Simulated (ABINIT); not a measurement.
A run of ABINIT 10.8.3 (patched build):

The input run.abi:

```
# Datasets: ground state, then fixed potential
ndtset 2

# Pseudopotentials
pp_dirpath "./"
pseudos "Cr.GGA_PBE-JTH.xml, B.GGA_PBE-JTH.xml"

# Structure
acell 3*1.0
rprim
    -2.7133632560     4.4863987925     5.1831408146
     2.7133632560    -4.4863987925     5.1831408146
     2.7133632560     4.4863987925    -5.1831408146
ntypat 2
znucl 24 5
natom 5
typat 1 2 2 2 2
xred
     0.0000000000     0.0000000000     0.0000000000
     0.5374000000     0.3441000000     0.1933000000
     0.4626000000     0.6559000000     0.8067000000
     0.8492000000     0.6559000000     0.1933000000
     0.1508000000     0.3441000000     0.8067000000
chkprim 0
chksymtnons 0
tolsym 1.0e-6

# Plane-wave basis
ecut 23.0
pawecutdg 45.0
pawxcdev 0
pawovlp 30

# Exchange and correlation
ixc -116133

# Bands and occupations
occopt 3
tsmear 0.05 eV

# Spin
nsppol 2
spinat
     0.0000000000     0.0000000000     3.0000000000
     0.0000000000     0.0000000000     0.0000000000
     0.0000000000     0.0000000000     0.0000000000
     0.0000000000     0.0000000000     0.0000000000
     0.0000000000     0.0000000000     0.0000000000

# SCF cycle
nstep 100

# Output
iomode 3
prtwf 0
prteig 0
prtebands 0
enunit 1
prtden1 1

# Dataset 1
kptopt1 1
ngkpt1 7 7 7
nshiftk1 1
shiftk1 0.0 0.0 0.0
nband1 18
tolvrs1 1.0e-9

# Dataset 2: bands along G-X-L-T-W-R-X1-Z-G-Y-S-W
iscf2 -2
getden2 1
nband2 24
nbdbuf2 4
tolwfr2 1.0e-11
kptopt2 -11
ndivsm2 5
prteig2 1
prtvol2 -3
kptbounds2
     0.0000000000     0.0000000000     0.0000000000
    -0.3185125090     0.3185125090     0.3185125090
    -0.2558176696     0.2558176696     0.3812073484
     0.0000000000     0.0000000000     0.5000000000
     0.2500000000     0.2500000000     0.2500000000
     0.0000000000     0.5000000000     0.0000000000
     0.3185125090     0.6814874910    -0.3185125090
     0.5000000000     0.5000000000    -0.5000000000
     0.0000000000     0.0000000000     0.0000000000
     0.4373051606    -0.4373051606     0.4373051606
     0.5000000000     0.0000000000     0.0000000000
     0.2500000000     0.2500000000     0.2500000000
```

Potentials or basis: JTH PAW PBE v2.0.

The run is started by

```bash
$ abinit run.abi > log 2>&1
```

Hardware: 1 thread of Intel(R) Xeon(R) Platinum 8375C CPU @ 2.90GHz (Ice Lake), with other jobs on the host.

**Question.** How long does it take, and how much memory?

**Answer.** It took 21 min on 1 thread of Intel(R) Xeon(R) Platinum 8375C CPU @ 2.90GHz (Ice Lake), on a shared host, peak memory 0.41 GiB. Counts: scf iterations 20, mpi ranks 1, k points 64, bands 18, plane waves 1351.
